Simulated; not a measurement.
# MnPd (P4/mmm): further runs

One crystal, MnPd, is run at these levels: PBE; tasks: single point.

All numbers are computed with an electronic-structure code; they aren't measurements. Logs are shortened: lines on timing, memory, paths and dates and some standing lists are left out, and cuts for length are marked.

**1. The crystal as given**

It takes space group P4/mmm (No. 123, tetragonal). Conventional cell: a = 2.877 Å, b = 2.877 Å, c = 3.585 Å, α = 90.00°, β = 90.00°, γ = 90.00°. Pd (site symmetry 4/mmm) has 8 Mn at 2.71 Å and 4 Pd at 2.88 Å as nearest neighbours. Mn (site symmetry 4/mmm) has 8 Pd at 2.71 Å and 4 Mn at 2.88 Å as nearest neighbours.

**2. Single point, PBE, collinear spin, ferromagnetic start**

The input, input.yaml:

```yaml
crystal:
  lattice:
    - [2.877, 0.0, 0.0]
    - [0.0, 2.877, 0.0]
    - [0.0, 0.0, 3.585]
  atoms:
    - { symbol: Pd, position: [0.5, 0.5, 0.5] }
    - { symbol: Mn, position: [0.0, 0.0, 0.0], spin: 4.0 }
hamiltonian:
  xc: pbe
  pseudopotentials: { kind: paw }
magnetization:
  spin_polarized: true
kpoints:
  mp_grid: { grid: [9, 9, 8] }
scf:
  occupations: { method: gaussian, width: 0.023 }
output:
  forces: true
  stress: true
  eigenvalues: true
```

Potentials or basis: built-in PAW.

Command:

```bash
$ dft run input.yaml --threads 2 --pin off --max-ram 5632MiB --backend cpu --events-out ev --progress --plain --runs-dir out
```

Output:

```text
Warning: RAYON_NUM_THREADS=2 ignored (pool sized by the plan → 2); use --threads N
Engine: dft, x86_64-unknown-linux-gnu
Pseudopotentials: kind: paw
Pseudopotential: Pd, paw, valence charge 18, recommended cutoff 420 eV (normal), Pd.paw
Pseudopotential: Mn, paw, valence charge 15, recommended cutoff 420 eV (normal), Mn.paw
Functional definition: PBE
  parameter kappa = 0.804
  parameter beta = 0.06672455060314922
  exchange = pbe_x(kappa = kappa, mu = beta*pi^2/3)
  correlation = pbe_c(beta = beta)
Crystal: 2 atoms, lattice volume = 29.674 Å³
Basis set: ecut = 420 eV, 575 PW (Γ), exchange–correlation on 40×40×48 points (8 copies of the dense FFT grid, shifted against one another)
Bands: 23, of which v1, the nominal top of the filled ones, is band 17 counted from 1 (16 counted from 0)
Symmetry: 16 space group operations
Space group: P4/mmm (ITA 123), of the structure as read, at distance tolerance 3.1e-5 Å
Magnetic group: BNS 123.339 (UNI 999), of the structure as read, at distance tolerance 3.1e-5 Å
k-points: 75 of 648
Non-local potential: Pd, projectors of the file, l = 0: 2, l = 1: 2, l = 2: 2, l = 3: 1
Non-local potential: Mn, projectors of the file, l = 0: 3, l = 1: 2, l = 2: 3, l = 3: 1
PAW form: soft (Blöchl's): semilocal exchange-correlation on the pseudo side does not see the compensation charge
PAW one-centre angular grid: Pd, 590 points (default); XC on 64 Gauss nodes
PAW one-centre angular grid: Mn, 590 points (default); XC on 64 Gauss nodes
Initial density: superposition of atomic densities (chi_scale 0.1, normalization cell)
Starting moments: Σ|m| = 4 μB on 1 of 2 sites
Initial wavefunctions: pseudopotential atomic-orbital guess
Functional: x = pbe(κ = 0.804, μ = 0.2195149727645171), c = pbe(β = 0.06672455060314922)
SCF iter   1: F=—  HF=-10873.831516 eV  |F-HF|=—  |Δ(HF+E_count)|=         —  Δρ=1.34e-1 (↑1.00e-1 ↓1.34e-1)  dr2=2.32e1  dr2_m=1.94e-1  M=3.517 μB ∫|m|=3.590 μB  β_m=0.30  ethr=3.10e-3  ⟨swp⟩=5.2  Hψ=13078  notcnv=0
Mixer restart at iter 1: flushing history
preconditioner: auto → none  [metal: Δε(μ)=0.005 eV  Ē_g=8.168 eV  σ=0.023 eV  W_gap=0.12  n_scr=6 (ndim 8)  ℏωp=28.1 eV  f_vac=0.000  D(μ)=2.83/eV (n_scr^D=36)  sad-step TF]
SCF iter   2: F=—  HF=-10872.209727 eV  |F-HF|=—  |Δ(HF+E_count)|=    1.62e0  Δρ=5.23e-2 (↑2.77e-2 ↓5.23e-2)  dr2=2.19e0  dr2_m=1.46e-1  M=4.240 μB ∫|m|=4.288 μB  β_m=0.35  ethr=3.10e-3  ⟨swp⟩=2.7  Hψ=7606  notcnv=0  defer=234
SCF iter   3: F=—  HF=-10871.990760 eV  |F-HF|=—  |Δ(HF+E_count)|=   2.19e-1  Δρ=2.46e-2 (↑2.46e-2 ↓2.09e-2)  dr2=8.59e-2  dr2_m=9.82e-2  M=4.352 μB ∫|m|=4.415 μB  β_m=0.53  ethr=3.10e-3  ⟨swp⟩=2.3  Hψ=5774  notcnv=0  defer=222
SCF iter   4: F=—  HF=-10872.016116 eV  |F-HF|=—  |Δ(HF+E_count)|=         —  Δρ=1.32e-2 (↑1.13e-2 ↓1.32e-2)  dr2=1.28e-1  dr2_m=8.16e-3  M=4.359 μB ∫|m|=4.434 μB  β_m=0.53  ethr=2.60e-4  ⟨swp⟩=2.8  Hψ=7218  notcnv=0  defer=215
Mixer restart at iter 4: flushing history
SCF iter   5: F=—  HF=-10872.031785 eV  |F-HF|=—  |Δ(HF+E_count)|=   1.57e-2  Δρ=2.03e-2 (↑2.03e-2 ↓7.84e-3)  dr2=1.75e-1  dr2_m=2.11e-2  M=4.382 μB ∫|m|=4.473 μB  β_m=0.38  ethr=2.60e-4  ⟨swp⟩=3.0  Hψ=7812  notcnv=0  defer=215
SCF iter   6: F=—  HF=-10871.994657 eV  |F-HF|=—  |Δ(HF+E_count)|=   3.71e-2  Δρ=5.16e-3 (↑5.16e-3 ↓3.80e-3)  dr2=7.47e-4  dr2_m=5.24e-3  M=4.365 μB ∫|m|=4.457 μB  β_m=0.64  ethr=2.60e-4  ⟨swp⟩=2.8  Hψ=6056  notcnv=0  defer=215
SCF iter   7: F=—  HF=-10871.998202 eV  |F-HF|=—  |Δ(HF+E_count)|=   3.54e-3  Δρ=2.49e-3 (↑1.16e-3 ↓2.49e-3)  dr2=3.83e-3  dr2_m=2.09e-4  M=4.361 μB ∫|m|=4.460 μB  β_m=0.55  ethr=2.26e-6  ⟨swp⟩=2.0  Hψ=7069  notcnv=0  defer=215
SCF iter   8: F=—  HF=-10871.997225 eV  |F-HF|=—  |Δ(HF+E_count)|=   9.78e-4  Δρ=2.48e-4 (↑2.48e-4 ↓1.28e-4)  dr2=2.57e-5  dr2_m=4.57e-6  M=4.364 μB ∫|m|=4.465 μB  β_m=0.56  ethr=2.26e-6  ⟨swp⟩=2.0  Hψ=6720  notcnv=0  defer=215
SCF iter   9: F=—  HF=-10871.997212 eV  |F-HF|=—  |Δ(HF+E_count)|=   1.21e-5  Δρ=7.89e-5 (↑7.89e-5 ↓6.13e-5)  dr2=3.02e-6  dr2_m=5.42e-7  M=4.364 μB ∫|m|=4.465 μB  β_m=0.72  ethr=7.80e-8  ⟨swp⟩=2.1  Hψ=4744  notcnv=0  defer=215
SCF iter  10: F=—  HF=-10871.997214 eV  |F-HF|=—  |Δ(HF+E_count)|=   1.97e-6  Δρ=1.46e-5 (↑1.19e-5 ↓1.46e-5)  dr2=1.17e-7  dr2_m=2.44e-8  M=4.364 μB ∫|m|=4.465 μB  β_m=0.74  ethr=9.14e-9  ⟨swp⟩=2.0  Hψ=4721  notcnv=0  defer=215
SCF iter  11: F=—  HF=-10871.997214 eV  |F-HF|=—  |Δ(HF+E_count)|=   5.47e-8  Δρ=4.43e-6 (↑3.17e-6 ↓4.43e-6)  dr2=5.00e-9  dr2_m=2.94e-9  M=4.364 μB ∫|m|=4.465 μB  β_m=0.86  ethr=3.55e-10  ⟨swp⟩=2.0  Hψ=4603  notcnv=0  defer=215
SCF iter  12: F=-10871.997215 eV  HF=-10871.997215 eV  |F-HF|=4.55e-11  |Δ(HF+E_count)|=   1.07e-8  Δρ=8.04e-7 (↑8.04e-7 ↓6.68e-7)  dr2=1.84e-10  dr2_m=9.22e-11  M=4.364 μB ∫|m|=4.465 μB  ethr=1.52e-11  ⟨swp⟩=5.4  Hψ=12156  notcnv=0
SCF 1 converged in 12 iterations: F = -10871.997215 eV  dr2 = 1.84e-10
SCF converged after 12 iterations
Magnetization: 4.3636 μB (18.6818 up, 14.3182 down)
Absolute magnetization: 4.4658 μB (∫|ρ↑−ρ↓|, with the PAW one-centre terms)
Spin contamination: 0.0973 ħ² per cell (⟨S²⟩ above its minimum at these occupations)
Per-site moments (μB) at R_I (Å): [(0.354701751761799, 1.1184472353411168), (3.904698886782633, 1.1184472353411168)]
Free energy (F): -10871.997215 eV
Harris-Foulkes:  -10871.997215 eV  (|F-HF|=4.55e-11)
Internal energy: -10871.997014 eV  (E = F + TS)
E sigma→0 (E₀):  -10871.997114 eV
Entropy (-TS):   -0.000201 eV (-0.100 meV/atom)
Fermi energy:    17.347453 eV
--- Per-component energies (eV) ---
  E_band       = -390.943840
  E_kinetic    = 814.438935
  E_local      = -3695.218558  (includes V_loc(G=0)·N_el)
  E_nonlocal   = 464.876565
  E_hartree    = 1507.238336
  E_xc         = -281.294905
  E_vxc        = -355.672193  (∫ρ·V_xc dr)
  E_paw        = -5054.149259  (= ΣΔE_a)
  E_vpaw       = -633.846365  (= ΣTr[D̂ρ^β])
  E_aug_tail   = 0.000195  (compensation charges beyond the density's cutoff)
  E_ewald      = -4627.888324
  E_smearing   = -0.000201  (= −TS)
  E_closure    = -0.000000  (closes the sum)
  Σ components = -10871.997215   (vs F -10871.997215, Δ=0.00e0)
--- Forces (eV/Å), atoms counted from 1 ---
  atom   1  Pd     0.00000000     0.00000000     0.00000000
  atom   2  Mn    -0.00000000    -0.00000000     0.00000000
  max |Σ_I F_I| component: 1.97e-31 eV/Å
--- Stress (GPa, compression-positive) ---
        4.655957       0.000000       0.000000
        0.000000       4.655957       0.000000
        0.000000       0.000000      -0.291798
  P = ⅓ Tr σ = 3.0067 GPa (30.067 kbar)
--- Band table (eV; the first three rows and the last of 150) ---
  k-point 0 ↑: bands = ["-67.3261", "-63.7074", "-33.0998", "-32.9868", "-32.9868", "-32.4047", "-32.3987", "-32.3987", "9.4745", "12.0008", "12.2050", "14.1733", "14.1733", "14.9254", "15.1782", "15.9366", "16.5869", "16.8536", "16.8536", "21.2221", "27.7217", "27.7217", "28.1724"]
  k-point 1 ↑: bands = ["-67.3260", "-63.7075", "-33.0966", "-32.9851", "-32.9851", "-32.4106", "-32.4005", "-32.4005", "9.6871", "12.0849", "12.2844", "14.2322", "14.2322", "14.8167", "15.2278", "15.8762", "16.5289", "16.6846", "16.6846", "20.2106", "28.1259", "28.1259", "29.3913"]
  k-point 2 ↑: bands = ["-67.3258", "-63.7076", "-33.0884", "-32.9808", "-32.9808", "-32.4250", "-32.4047", "-32.4047", "10.2976", "12.2869", "12.5092", "14.4088", "14.4088", "14.5216", "15.3705", "15.7130", "16.2594", "16.2594", "16.3660", "18.3015", "29.2467", "29.2467", "31.7444"]
  k-point 74 ↓: bands = ["-66.9807", "-59.4443", "-32.7663", "-32.7658", "-32.7228", "-28.3292", "-28.3289", "-28.2510", "12.9653", "13.4453", "13.5074", "15.8497", "16.2859", "16.3684", "16.8067", "17.4835", "19.6621", "20.3400", "24.4038", "24.4415", "25.7773", "25.7975", "26.8676"]
```

It took 2.5 s on 2 threads of Intel Xeon 6975P-C (Granite Rapids), shared host; peak memory 0.42 GiB.

What came out:

* Free energy: -10871.9972 eV
* Pressure: 3.0 GPa
* Band gap on the k mesh: none (metal or under the smearing width)
* Net moment: 4.36 μB per cell
* Absolute moment: 4.47 μB per cell
* Site moments: Pd +0.35; Mn +3.90 μB

Levels at points of the mesh, in eV from the Fermi level:
Spin up:
```
            k point  band 15  band 16  band 17  band 18  band 19  band 20  band 21  band 22  band 23
 (0.00, 0.00, 0.00)    -2.17    -1.41    -0.76    -0.49    -0.49     3.87    10.37    10.37    10.82
(0.00, 0.00, -0.50)    -1.94    -1.94    -1.76    -1.67    -1.52    -1.47    15.05    15.48    15.48
```
Spin down:
```tsv
k point	band 12	band 13	band 14	band 15	band 16	band 17
(0.00, 0.00, 0.00)	-2.28	-2.28	-1.45	0.69	1.57	2.52
(0.00, 0.00, -0.50)	-2.17	-2.17	-1.48	-1.32	-0.01	1.58
```

**3. Single point, PBE, collinear spin, ferromagnetic start**

Edit input.yaml of step 2 so:

```diff
@@ -16,3 +16,3 @@
 scf:
-  occupations: { method: gaussian, width: 0.023 }
+  occupations: { method: gaussian, width: 0.024 }
 output:
@@ -21 +21,5 @@
   eigenvalues: true
+  write_density: true
+  write_potential: true
+  elf: true
+  volumetric_format: npy
```

Potentials or basis: built-in PAW.

Command:

```bash
$ dft run input.yaml --threads 2 --pin off --max-ram 5632MiB --backend cpu --events-out ev --progress --plain --runs-dir out
```

Output:

```text
Warning: RAYON_NUM_THREADS=2 ignored (pool sized by the plan → 2); use --threads N
[... 9 set-up lines as earlier in the session ...]
Crystal: 2 atoms, lattice volume = 29.674 Å³
Basis set: ecut = 420 eV, 575 PW (Γ), exchange–correlation on 40×40×48 points (8 copies of the dense FFT grid, shifted against one another)
Bands: 23, of which v1, the nominal top of the filled ones, is band 17 counted from 1 (16 counted from 0)
[... 2 set-up lines as earlier in the session ...]
Magnetic group: BNS 123.339 (UNI 999), of the structure as read, at distance tolerance 3.1e-5 Å
k-points: 75 of 648
[... 6 set-up lines as earlier in the session ...]
Starting moments: Σ|m| = 4 μB on 1 of 2 sites
[... 2 set-up lines as earlier in the session ...]
SCF iter   1: F=—  HF=-10873.831206 eV  |F-HF|=—  |Δ(HF+E_count)|=         —  Δρ=1.34e-1 (↑9.99e-2 ↓1.34e-1)  dr2=2.32e1  dr2_m=1.93e-1  M=3.518 μB ∫|m|=3.591 μB  β_m=0.30  ethr=3.10e-3  ⟨swp⟩=5.2  Hψ=13078  notcnv=0
Mixer restart at iter 1: flushing history
preconditioner: auto → none  [metal: Δε(μ)=0.005 eV  Ē_g=8.168 eV  σ=0.024 eV  W_gap=0.12  n_scr=6 (ndim 8)  ℏωp=28.1 eV  f_vac=0.000  D(μ)=2.84/eV (n_scr^D=36)  sad-step TF]
SCF iter   2: F=—  HF=-10872.209758 eV  |F-HF|=—  |Δ(HF+E_count)|=    1.62e0  Δρ=5.23e-2 (↑2.77e-2 ↓5.23e-2)  dr2=2.20e0  dr2_m=1.46e-1  M=4.240 μB ∫|m|=4.288 μB  β_m=0.35  ethr=3.10e-3  ⟨swp⟩=2.7  Hψ=7608  notcnv=0  defer=233
[... 10 lines left out ...]
SCF iter  12: F=-10871.997223 eV  HF=-10871.997223 eV  |F-HF|=6.00e-11  |Δ(HF+E_count)|=   1.04e-8  Δρ=8.40e-7 (↑8.40e-7 ↓6.48e-7)  dr2=1.96e-10  dr2_m=9.41e-11  M=4.364 μB ∫|m|=4.466 μB  ethr=1.59e-11  ⟨swp⟩=8.2  Hψ=19395  notcnv=0
SCF 1 converged in 12 iterations: F = -10871.997223 eV  dr2 = 1.96e-10
SCF converged after 12 iterations
Magnetization: 4.3639 μB (18.6819 up, 14.3181 down)
Absolute magnetization: 4.4660 μB (∫|ρ↑−ρ↓|, with the PAW one-centre terms)
Spin contamination: 0.0973 ħ² per cell (⟨S²⟩ above its minimum at these occupations)
Per-site moments (μB) at R_I (Å): [(0.35477979414188615, 1.1184472353411168), (3.9048369098583837, 1.1184472353411168)]
Free energy (F): -10871.997223 eV
Harris-Foulkes:  -10871.997223 eV  (|F-HF|=6.00e-11)
Internal energy: -10871.997004 eV  (E = F + TS)
E sigma→0 (E₀):  -10871.997114 eV
Entropy (-TS):   -0.000219 eV (-0.110 meV/atom)
Fermi energy:    17.348061 eV
--- Per-component energies (eV) ---
  E_band       = -390.942237
  E_kinetic    = 814.439453
  E_local      = -3695.221149  (includes V_loc(G=0)·N_el)
  E_nonlocal   = 464.877360
  E_hartree    = 1507.240335
  E_xc         = -281.294993
  E_vxc        = -355.672311  (∫ρ·V_xc dr)
  E_paw        = -5054.149881  (= ΣΔE_a)
  E_vpaw       = -633.847338  (= ΣTr[D̂ρ^β])
  E_aug_tail   = 0.000195  (compensation charges beyond the density's cutoff)
  E_ewald      = -4627.888324
  E_smearing   = -0.000219  (= −TS)
  E_closure    = 0.000000  (closes the sum)
  Σ components = -10871.997223   (vs F -10871.997223, Δ=0.00e0)
--- Forces (eV/Å), atoms counted from 1 ---
  atom   1  Pd     0.00000000     0.00000000     0.00000000
  atom   2  Mn    -0.00000000     0.00000000     0.00000000
  max |Σ_I F_I| component: 1.38e-30 eV/Å
--- Stress (GPa, compression-positive) ---
        4.658273       0.000000       0.000000
        0.000000       4.658273       0.000000
        0.000000       0.000000      -0.288777
  P = ⅓ Tr σ = 3.0093 GPa (30.093 kbar)
--- Band table (eV; the first three rows and the last of 150) ---
  k-point 0 ↑: bands = ["-67.3260", "-63.7075", "-33.0998", "-32.9868", "-32.9868", "-32.4047", "-32.3988", "-32.3988", "9.4744", "12.0008", "12.2050", "14.1733", "14.1733", "14.9254", "15.1782", "15.9366", "16.5869", "16.8536", "16.8536", "21.2220", "27.7216", "27.7216", "28.1723"]
  k-point 1 ↑: bands = ["-67.3259", "-63.7075", "-33.0965", "-32.9850", "-32.9850", "-32.4105", "-32.4005", "-32.4005", "9.6870", "12.0849", "12.2844", "14.2322", "14.2322", "14.8167", "15.2277", "15.8762", "16.5289", "16.6846", "16.6846", "20.2106", "28.1258", "28.1258", "29.3913"]
  k-point 2 ↑: bands = ["-67.3257", "-63.7076", "-33.0883", "-32.9807", "-32.9807", "-32.4250", "-32.4048", "-32.4048", "10.2976", "12.2869", "12.5092", "14.4088", "14.4088", "14.5216", "15.3704", "15.7130", "16.2594", "16.2594", "16.3660", "18.3014", "29.2466", "29.2466", "31.7444"]
  k-point 74 ↓: bands = ["-66.9806", "-59.4442", "-32.7661", "-32.7657", "-32.7227", "-28.3291", "-28.3288", "-28.2509", "12.9654", "13.4454", "13.5074", "15.8498", "16.2859", "16.3685", "16.8068", "17.4836", "19.6622", "20.3400", "24.4039", "24.4416", "25.7774", "25.7976", "26.8677"]
```

v_z.tsv:

```text
# z_ang	v_es[eV]	v_tot_up[eV]	v_tot_dn[eV]
# format = dft-planar-average/11
# xc	pbe
# density_cutoff_ev	1680
# datasets	Pd=:simpson_from_first_knot:soft	Mn=:simpson_from_first_knot:soft
# lattice	2.877000000	0.000000000	0.000000000
# lattice	0.000000000	2.877000000	0.000000000
# lattice	0.000000000	0.000000000	3.585000000
# sites	2
# site	46	1.438500000	1.438500000	1.792500000
# site	25	0.000000000	0.000000000	0.000000000
0.000000	5.041433e0	-8.247925e0	-6.850123e0
0.149375	5.519383e0	-7.609164e0	-6.277040e0
0.298750	6.911200e0	-5.786467e0	-4.587772e0
0.448125	9.078712e0	-3.044808e0	-1.998240e0
0.597500	1.158867e1	6.065186e-2	9.794428e-1
0.746875	1.369549e1	2.591152e0	3.305390e0
[... 16 lines left out ...]
3.286250	6.911200e0	-5.786467e0	-4.587772e0
3.435625	5.519383e0	-7.609164e0	-6.277040e0
```

Run time: 2.8 s. Hardware: 2 threads of Intel Xeon 6975P-C (Granite Rapids), shared host; peak memory 0.42 GiB.

What came out:

```yaml
Free_energy: -10871.9972 eV
Pressure: 3.0 GPa
Band_gap_on_the_k_mesh: none (metal or under the smearing width)
Net_moment: 4.36 μB per cell
Absolute_moment: 4.47 μB per cell
Site_moments: Pd +0.35; Mn +3.90 μB
```

(Part 1 of 2 ends here.)
